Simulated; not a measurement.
Runs of the program on EuMg2Bi2. Symmetry: P-3m1, No. 164, trigonal system. The conventional cell has a = 4.772 Å, b = 4.772 Å, c = 7.837 Å, α = 90.00°, β = 90.00°, γ = 120.00°. Bi (site symmetry 3m) has 4 Mg at 2.92 to 2.96 Å as nearest neighbours. Around Eu (site symmetry -3m) lie 6 Bi at 3.38 Å. Mg (site symmetry 3m) is surrounded by 4 Bi at 2.92 to 2.96 Å.

```csv
task,level,spin,cell,cutoff (eV),points for each segment of the path,gap on the mesh (eV),pressure (GPa),moment (μB),largest force (eV/Å)
single point,r2SCAN,"collinear, random start",as given,500,-,0.25,0.6,7.00,0.03
band structure,LDA,"collinear, ferromagnetic start",as given,420,14,none,(a),6.98,0.18
relaxation of cell and atoms,PBE,"collinear, ferromagnetic start",relaxed,420,-,none,0.0,6.98,-
single point,r2SCAN,"collinear, ferromagnetic start",as given,500,-,0.25,0.6,7.00,0.03
band structure,PBE,"collinear, ferromagnetic start",as given,420,14,none,(b),6.99,0.17
```

Alike in all rows: potentials or basis built-in PAW; k mesh 5 × 5 × 3; smearing fermi-dirac 0.05 eV.

Question: Estimate the missing entries.

Answer: (a) -1.9; (b) 1.2.

Caveats: without U or exact exchange the f levels are misplaced, which can shift volumes; the PAW data sets come from PBE, with cores solved anew for the run's functional, which leaves a small shift of forces and pressure (some runs); spin-orbit coupling is left out, which moves the levels of the heavy elements (some runs); the magnetic or orbital state may not be the lowest (some runs); odd divisions of the mesh miss points on the zone boundary, where band edges often lie, so the gap on the mesh can be too wide (some runs); spin-orbit coupling is left out, which as a rule narrows the gap of such compounds by several tenths of an eV (some runs); the plane-wave basis is chosen anew once the cell has moved, so the energies of steps on either side of that aren't comparable (some runs).

A k mesh can miss the band edges, and the runs leave out spin-orbit coupling on Bi, Eu.

A gap of «none» marks a metal or a gap under the smearing width.

Wall times with 5 atoms in the input: r2SCAN single point (2 runs), 28 s each; LDA band structure, 28 s; PBE band structure, 30 s; PBE cell relaxation, 37 s. They ran on 2 threads of Arm Neoverse V1. Launch command: `dft run input.yaml --threads 2 --pin off --max-ram 5632MiB --backend cpu --events-out ev --progress --plain --runs-dir out`. Each time covers all that its run computed. The hosts were shared with other jobs. The program was a development build.
